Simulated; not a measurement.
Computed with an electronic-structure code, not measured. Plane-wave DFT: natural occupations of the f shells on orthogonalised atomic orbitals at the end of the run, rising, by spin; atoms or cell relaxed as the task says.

```
cell
1.0
     6.8341    0.0000    0.0000
     0.0000    6.8341    0.0000
     0.0000    0.0000    6.8341
As Eu Pd
6 3 6
Direct
  0.4729 0.1921 0.6060
  0.3311 0.7760 0.2342
  0.8008 0.0779 0.0078
  0.9964 0.3902 0.9603
  0.3701 0.5857 0.9260
  0.1818 0.2795 0.4255
  0.9911 0.7522 0.6452
  0.7090 0.4219 0.2851
  0.3093 0.1424 0.0206
  0.9047 0.1744 0.6174
  0.6864 0.9738 0.3406
  0.5418 0.8916 0.7836
  0.4100 0.6153 0.5309
  0.9727 0.7630 0.0811
  0.6777 0.4600 0.7833
```

Starting moments (μB): Eu number 1 7.4, Eu number 2 7.4, Eu number 3 7.4; others 0.

| quantity | value |
| --- | --- |
| cell charge | 0 e |
| spin | collinear |
| scf start | atoms |
| lower state search | off |
| functional | PBE |
| wave cutoff | 420 eV |
| k mesh | 1, 1, 1 |
| k shift | 0, 0, 0 mesh steps |
| gaussian smearing | 0.05 eV |
| task | relax cell and atoms |

Problem. How are the f shells occupied at the end?

Solution. 

```json
{"shell atom": "7", "shell element": "Eu", "shell spin": "up", "shell occupation 1 (e)": "0.9", "shell occupation 2 (e)": "0.98", "shell occupation 3 (e)": "0.99", "shell occupation 4 (e)": "0.99", "shell occupation 5 (e)": "0.99", "shell occupation 6 (e)": "1", "shell occupation 7 (e)": "1"}
{"shell atom": "7", "shell element": "Eu", "shell spin": "down", "shell occupation 1 (e)": "0", "shell occupation 2 (e)": "0", "shell occupation 3 (e)": "0", "shell occupation 4 (e)": "0", "shell occupation 5 (e)": "0", "shell occupation 6 (e)": "0.01", "shell occupation 7 (e)": "0.01"}
{"shell atom": "8", "shell element": "Eu", "shell spin": "up", "shell occupation 1 (e)": "0.94", "shell occupation 2 (e)": "0.96", "shell occupation 3 (e)": "0.99", "shell occupation 4 (e)": "0.99", "shell occupation 5 (e)": "0.99", "shell occupation 6 (e)": "0.99", "shell occupation 7 (e)": "1"}
{"shell atom": "8", "shell element": "Eu", "shell spin": "down", "shell occupation 1 (e)": "0", "shell occupation 2 (e)": "0", "shell occupation 3 (e)": "0", "shell occupation 4 (e)": "0", "shell occupation 5 (e)": "0.01", "shell occupation 6 (e)": "0.01", "shell occupation 7 (e)": "0.01"}
{"shell atom": "9", "shell element": "Eu", "shell spin": "up", "shell occupation 1 (e)": "0.88", "shell occupation 2 (e)": "0.93", "shell occupation 3 (e)": "0.97", "shell occupation 4 (e)": "0.98", "shell occupation 5 (e)": "0.99", "shell occupation 6 (e)": "1", "shell occupation 7 (e)": "1"}
{"shell atom": "9", "shell element": "Eu", "shell spin": "down", "shell occupation 1 (e)": "0", "shell occupation 2 (e)": "0", "shell occupation 3 (e)": "0.01", "shell occupation 4 (e)": "0.01", "shell occupation 5 (e)": "0.01", "shell occupation 6 (e)": "0.01", "shell occupation 7 (e)": "0.01"}
```

Caveats: 4f shell without a U, which puts 4f levels too near the Fermi level; coarse k mesh; occupations loosely converged; open f or d shells may hold a state above the lowest.

Run times: of two timed runs behind this (PBE cell relaxation; inputs of 5 to 15 atoms), the shorter took 26 s of wall time and the longer 3.7 min, on 8 threads of Arm Neoverse V1. Launch command: `dft run input.yaml --threads 8 --pin off --max-ram 14336MiB --backend cpu --events-out ev --progress --plain --runs-dir out`. The hosts were shared, so the times are rough. The program was a development build.
